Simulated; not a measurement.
# Searching the electronic states of MnPt

Wanted: the lowest electronic state of MnPt in this cell. One SCF may end in a higher state, so several starts are tried. We look at MnPt: its deposited structure (space group P4/mmm, primitive cell doubled), with 4 atoms per cell. Source: COD entry 1523307, which need not be the ambient phase.

Computed with an electronic-structure code (DFT PBE, PAW, plane waves, scalar-relativistic, unless a step's input says otherwise).

## Step 1: The structure to begin with

Symmetry: P4/mmm, No. 123, tetragonal system. Conventional cell: a = 2.830 Å, b = 2.830 Å, c = 3.660 Å, α = 90.00°, β = 90.00°, γ = 90.00°. Around Pt (site symmetry 4/mmm) lie 8 Mn at 2.71 Å and 4 Pt at 2.83 Å. Mn (site symmetry 4/mmm) has 8 Pt at 2.71 Å and 4 Mn at 2.83 Å as nearest neighbours.

Structure file:

```cif
data_structure
_symmetry_space_group_name_H-M 'P4/mmm'
_symmetry_Int_Tables_number 123
_cell_length_a 2.8300
_cell_length_b 2.8300
_cell_length_c 3.6600
_cell_angle_alpha 90.000
_cell_angle_beta 90.000
_cell_angle_gamma 90.000
_cell_volume 29.31
loop_
_atom_site_label
_atom_site_type_symbol
_atom_site_symmetry_multiplicity
_atom_site_Wyckoff_symbol
_atom_site_fract_x
_atom_site_fract_y
_atom_site_fract_z
_atom_site_occupancy
Pt1 Pt 1 d 0.50000 0.50000 0.50000 1
Mn1 Mn 1 a 0.00000 0.00000 0.00000 1
```

Atoms are counted from 1 in the order of input.yaml (Mn4 and so on).

First come: parallel moments, plain SCF; opposed moments +-, plain SCF; no spin polarisation; spin on, no moments given (the program may seed its own), plain SCF. What is tried next depends on their ends.

“Plain SCF” means no search for lower states. Ends within 0.2 meV/atom and 0.1 μB count as one state.

Site moments are integrals over atomic spheres and don't add up to the total.

## Step 2: Parallel moments, plain SCF

Input file input.yaml:

```yaml
crystal:
  lattice:
    - [-2.83, 0.0, 0.0]
    - [0.0, -2.83, -3.66]
    - [0.0, -2.83, 3.66]
  atoms:
    - { symbol: Pt, position: [0.5, 0.0, 0.5] }
    - { symbol: Pt, position: [0.5, 0.5, 0.0] }
    - { symbol: Mn, position: [0.0, 0.0, 0.0], spin: 4.5 }
    - { symbol: Mn, position: [0.0, 0.5, 0.5], spin: 4.5 }
magnetization:
  spin_polarized: true
hamiltonian:
  xc: pbe
  pseudopotentials: { kind: paw }
basis:
  ecutwfc: 420
kpoints:
  mp_grid: { grid: [11, 7, 7] }
scf:
  occupations: { method: gaussian, width: 0.05 }
  lower_state_search: "off"
output:
  forces: true
  stress: true
```

Log, cut to the lines that bear on the results:

```text
[...]
Pseudopotentials: kind: paw
Pseudopotential: Pt, paw, valence charge 18, recommended cutoff 420 eV (normal), Pt.paw
Pseudopotential: Mn, paw, valence charge 15, recommended cutoff 420 eV (normal), Mn.paw
Functional definition: PBE
[...]
Crystal: 4 atoms, lattice volume = 58.625 Å³
Basis set: ecut = 420 eV, 1117 PW (Γ), exchange–correlation on 40×64×64 points (8 copies of the dense FFT grid, shifted against one another)
Bands: 45, of which v1, the nominal top of the filled ones, is band 33 counted from 1 (32 counted from 0)
Symmetry: 16 space group operations
Space group: P4/mmm (ITA 123), of the structure as read, at distance tolerance 3.9e-5 Å
Magnetic group: BNS 123.339 (UNI 999), of the structure as read, at distance tolerance 3.9e-5 Å
k-points: 96 of 539
[...]
Starting moments: Σ|m| = 9 μB on 2 of 4 sites
[...]
SCF iter   1: F=—  HF=-32847.561173 eV  |F-HF|=—  |Δ(HF+E_count)|=         —  Δρ=1.34e-1 (↑6.17e-2 ↓1.34e-1)  dr2=2.81e1  dr2_m=1.71e0  M=6.821 μB ∫|m|=7.006 μB  β_m=0.30  ethr=3.10e-3  ⟨swp⟩=5.6  Hψ=27934  notcnv=0  defer=42
[...]
spin=Collinear: Kerker preconditioning applied to the charge; magnetization (m = ρ↑ − ρ↓) channel mixes plain (no charge-response kernel on spin).
[...]
spin-set hold released at iteration 3 (the charge has settled, or the pull on large starting moments outlasts its swing): the magnetisation degrees of freedom join the quasi-Newton model from the next iteration; the mixer history was flushed
[...]
SCF iter  10: F=-32844.928178 eV  HF=-32844.928178 eV  |F-HF|=1.22e-8  |Δ(HF+E_count)|=   5.65e-7  Δρ=6.51e-6 (↑6.51e-6 ↓5.32e-6)  dr2=7.24e-8  dr2_m=3.55e-9  M=8.382 μB ∫|m|=8.569 μB  ethr=1.52e-10  ⟨swp⟩=3.2  Hψ=30280  notcnv=0
[...]
SCF converged after 10 iterations
Magnetization: 8.3816 μB (37.1908 up, 28.8092 down)
Absolute magnetization: 8.5706 μB (∫|ρ↑−ρ↓|, with the PAW one-centre terms)
Spin contamination: 0.1875 ħ² per cell (⟨S²⟩ above its minimum at these occupations)
Per-site moments (μB) at R_I (Å): [(0.37493006587113903, 1.1185787683205417), (0.37493006587113903, 1.1185787683205417), (3.7383229544993837, 1.1185787683205417), (3.7383229544993837, 1.1185787683205417)]
Free energy (F): -32844.928178 eV
[...]
E sigma→0 (E₀):  -32844.926808 eV
Entropy (-TS):   -0.002740 eV (-0.685 meV/atom)
Fermi energy:    19.419389 eV
[...]
--- Forces (eV/Å), atoms counted from 1 ---
  atom   1  Pt     0.00000000     0.00000000     0.00000000
  atom   2  Pt     0.00000000     0.00000000     0.00000000
  atom   3  Mn    -0.00000000     0.00000000     0.00000000
  atom   4  Mn    -0.00000000     0.00000000     0.00000000
[...]
--- Stress (GPa, compression-positive) ---
        5.424206       0.000000       0.000000
       -0.000000       6.516236       0.000000
        0.000000       0.000000       1.350319
  P = ⅓ Tr σ = 4.4303 GPa (44.303 kbar)
```

Run time: 14 s. Hardware: 2 threads of an Arm CPU, shared host; peak memory 0.58 GiB.

End: ferromagnetic, site moments Pt1 0.37, Pt2 0.37, Mn3 3.74, Mn4 3.74 μB, total 8.38 μB per cell, no gap on the k-mesh.

## Step 3: Opposed moments +-, plain SCF

Changes to input.yaml since step 2:

```diff
@@ -9,3 +9,3 @@
     - { symbol: Mn, position: [0.0, 0.0, 0.0], spin: 4.5 }
-    - { symbol: Mn, position: [0.0, 0.5, 0.5], spin: 4.5 }
+    - { symbol: Mn, position: [0.0, 0.5, 0.5], spin: -4.5 }
 magnetization:
```

Log, cut to the lines that bear on the results:

```text
[... 12 lines as in an earlier run ...]
Symmetry: 8 space group operations
Space group: Cmmm (ITA 65), of the structure as read, at distance tolerance 3.9e-5 Å
Magnetic group: BNS 65.489 (UNI 587), of the structure as read, at distance tolerance 3.9e-5 Å
[... 7 lines as in an earlier run ...]
Starting moments: Σ|m| = 9 μB on 2 of 4 sites
Starting magnetic order: antiferromagnet; a translation exchanges its spin sublattices: spin-degenerate at every k-point
[... 2 lines as in an earlier run ...]
spin-down is spin-up translated by (0, 0.5, 0.5): one eigenproblem is solved per k-point and the antiferromagnetic symmetry of the starting moments is kept exactly by this SCF (crystal.symmetry.spin_inversion_symmetry: false solves both channels; [...]
Magnetization: 0.0000 μB (33.0000 up, 33.0000 down)
Absolute magnetization: 7.8855 μB (∫|ρ↑−ρ↓|, with the PAW one-centre terms)
Spin contamination: 4.1734 ħ² per cell (⟨S²⟩ above its minimum at these occupations)
Per-site moments (μB) at R_I (Å): [(6.858652619929256e-16, 1.1185787683205417), (-6.858652619929256e-16, 1.1185787683205417), (3.7087165312979753, 1.1185787683205417), (-3.7087165312979753, 1.1185787683205417)]
Free energy (F): -32845.025919 eV
[...]
E sigma→0 (E₀):  -32845.024368 eV
Entropy (-TS):   -0.003103 eV (-0.776 meV/atom)
Fermi energy:    19.606806 eV
[...]
--- Forces (eV/Å), atoms counted from 1 ---
  atom   1  Pt     0.00000000     0.00000000    -0.00000000
  atom   2  Pt    -0.00000000     0.00000000     0.00000000
  atom   3  Mn     0.00000000     0.00000000     0.00000000
  atom   4  Mn     0.00000000     0.00000000     0.00000000
[...]
--- Stress (GPa, compression-positive) ---
        8.260015       0.000000       0.000000
        0.000000      -2.322369       0.000000
        0.000000       0.000000       2.372779
  P = ⅓ Tr σ = 2.7701 GPa (27.701 kbar)
```

Run time: 10 s. Hardware: 2 threads of an Arm CPU, shared host; peak memory 0.56 GiB.

Result: antiferromagnetic (magnetic neighbours of Mn3 with a moment over 0.3 of its own that point the other way: 2 of 4 at 2.83 Å, 2 of 2 at 3.66 Å), site moments Mn3 3.71, Mn4 -3.71 μB, total 0.00 μB per cell, no gap on the k-mesh. It lies 24.4 meV/atom below the lowest state so far (step 2).

## Step 4: No spin polarisation

Changes to input.yaml since step 3:

```diff
@@ -8,6 +8,4 @@
     - { symbol: Pt, position: [0.5, 0.5, 0.0] }
-    - { symbol: Mn, position: [0.0, 0.0, 0.0], spin: 4.5 }
-    - { symbol: Mn, position: [0.0, 0.5, 0.5], spin: -4.5 }
-magnetization:
-  spin_polarized: true
+    - { symbol: Mn, position: [0.0, 0.0, 0.0] }
+    - { symbol: Mn, position: [0.0, 0.5, 0.5] }
 hamiltonian:
```

Log, cut to the lines that bear on the results:

```text
[... 11 lines as in an earlier run ...]
Bands: 40, of which v1, the nominal top of the filled ones, is band 33 counted from 1 (32 counted from 0)
[... 8 lines as in an earlier run ...]
[...]
[... 2 lines as in an earlier run ...]
SCF iter   1: F=—  HF=-32843.064181 eV  |F-HF|=—  |Δ(HF+E_count)|=         —  Δρ=7.85e-3  dr2=3.41e-2  ethr=1.77e-3  ⟨swp⟩=4.9  Hψ=11772  notcnv=0
[...]
SCF iter   7: F=-32843.064417 eV  HF=-32843.064417 eV  |F-HF|=4.72e-8  |Δ(HF+E_count)|=   4.53e-8  Δρ=1.10e-5  dr2=6.32e-8  ethr=1.52e-10  ⟨swp⟩=4.0  Hψ=13452  notcnv=0
[...]
SCF converged after 7 iterations
Free energy (F): -32843.064417 eV
[...]
E sigma→0 (E₀):  -32843.059314 eV
Entropy (-TS):   -0.010206 eV (-2.552 meV/atom)
Fermi energy:    19.246314 eV
[...]
--- Forces (eV/Å), atoms counted from 1 ---
  atom   1  Pt     0.00000000     0.00000000     0.00000000
  atom   2  Pt     0.00000000     0.00000000     0.00000000
  atom   3  Mn     0.00000000     0.00000000     0.00000000
  atom   4  Mn     0.00000000    -0.00000000     0.00000000
[...]
--- Stress (GPa, compression-positive) ---
      -25.727424       0.000000       0.000000
        0.000000     -25.863122       0.000000
        0.000000       0.000000     -10.252652
  P = ⅓ Tr σ = -20.6144 GPa (-206.144 kbar)
```

It took 4.6 s on 2 threads of an Arm CPU, shared host; peak memory 0.45 GiB.

End: non-magnetic (no spin polarisation), no gap on the k-mesh. Against step 3, the lowest until now, it is 490 meV/atom higher.

## Step 5: Spin on, no moments given (the program may seed its own), plain SCF

Changes to input.yaml since step 4:

```diff
@@ -23 +23,3 @@
   stress: true
+magnetization:
+  spin_polarized: true
```

Log, cut to the lines that bear on the results:

```text
band count auto-derived: 44 (N_el = 66.0; filled up to band 33; 40 by the electrons, moments and atoms)
[... 11 lines as in an earlier run ...]
Bands: 44, of which v1, the nominal top of the filled ones, is band 33 counted from 1 (32 counted from 0)
[... 8 lines as in an earlier run ...]
[...]
[... 2 lines as in an earlier run ...]
SCF iter   1: F=—  HF=-32878.407697 eV  |F-HF|=—  |Δ(HF+E_count)|=         —  Δρ=3.66e-1 (↑3.66e-1 ↓3.66e-1)  dr2=4.57e2  dr2_m=0.00e0  M=0.000 μB ∫|m|=0.000 μB  β_m=0.30  ethr=3.10e-3  ⟨swp⟩=4.9  Hψ=13342  notcnv=0  defer=37
[...]
[... 1 line as in an earlier run ...]
[...]
SCF iter  16: F=-32844.928178 eV  HF=-32844.928178 eV  |F-HF|=3.51e-9  |Δ(HF+E_count)|=   1.47e-7  Δρ=1.62e-6 (↑1.62e-6 ↓1.13e-6)  dr2=4.19e-9  dr2_m=3.86e-10  M=8.382 μB ∫|m|=8.569 μB  ethr=4.44e-11  ⟨swp⟩=2.0  Hψ=27546  notcnv=0
[...]
SCF converged after 16 iterations
an eigenvalue changed by more than its tolerance at an iteration that met the thresholds in force, so the SCF went on 2 times, its first undamped step at iteration 14: the last check found none over its tolerance
Magnetization: 8.3816 μB (37.1908 up, 28.8092 down)
Absolute magnetization: 8.5707 μB (∫|ρ↑−ρ↓|, with the PAW one-centre terms)
Spin contamination: 0.1875 ħ² per cell (⟨S²⟩ above its minimum at these occupations)
Per-site moments (μB) at R_I (Å): [(0.374938429058068, 1.1185787683205417), (0.374938429058068, 1.1185787683205417), (3.738343053191998, 1.1185787683205417), (3.738343053191998, 1.1185787683205417)]
Free energy (F): -32844.928178 eV
[...]
E sigma→0 (E₀):  -32844.926808 eV
Entropy (-TS):   -0.002740 eV (-0.685 meV/atom)
Fermi energy:    19.419408 eV
[... 26 lines left out: energy terms, forces, stress ...]
```

It took 23 s on 2 threads of an Arm CPU, shared host; peak memory 0.58 GiB.

Nothing new: the 16 iterations lead to the state found in step 2 (ferromagnetic).

(Part 1 of 2 ends here.)
